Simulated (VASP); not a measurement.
A run of VASP 6.6.1 is set up as follows.

File INCAR:

```
  PREC = Accurate
  ENCUT = 520
  EDIFF = 1E-7
  ISMEAR = -1
  SIGMA = 0.05
  LREAL = F
  LASPH = T
  NELM = 100
  ALGO = Normal
  ISIF = 2
  LWAVE = F
  LCHARG = F
  ISPIN = 2
  MAGMOM = 2 0 0
  LORBIT = 11
  LMAXMIX = 4
  GGA = PE
  NBANDS = 22
```

Contents of KPOINTS:

```
Automatic mesh
0
Gamma
  11 11 4
```

POSCAR

```
CoO2
1.0
    2.4118435599     -1.3875259353      0.0000000000
    2.4118435599      1.3875259353      0.0000000000
   -1.5885917933      0.0000000000      8.3478301002
Co O
1 2
Direct
   -0.0056800000     -0.0130450000     -0.0044520000
    0.3572060000      0.3633330000      0.1085950000
    0.6221700000      0.6462410000      0.8868630000
```

Potentials or basis: VASP PAW PBE potentials, release 64 (Co, O).

Run with:

```console
$ cat potpaw_PBE.64/Co/POTCAR potpaw_PBE.64/O/POTCAR > POTCAR
$ mpirun -np 1 vasp_std > vasp.out
```

Question: Estimate the net moment.

Answer: 0.99 μB per cell.

Question: Estimate the largest force.

Answer: 1.241 eV/Å.

Question: What does it give for the pressure?

Answer: 4.5 GPa.

Stress tensor (GPa, compression positive):
```
 6.19 -0.40  2.35
-0.40  4.45  0.81
 2.35  0.81  2.97
```

Caveat: a cell with one magnetic atom can't hold antiferromagnetic order, which such compounds often take.

Run time: the PBE single point behind this (3 atoms in its input) took 4.5 min (wall time) on one MPI rank of Intel Xeon 6975P-C (Granite Rapids). The host was shared with other jobs, which can slow a run.
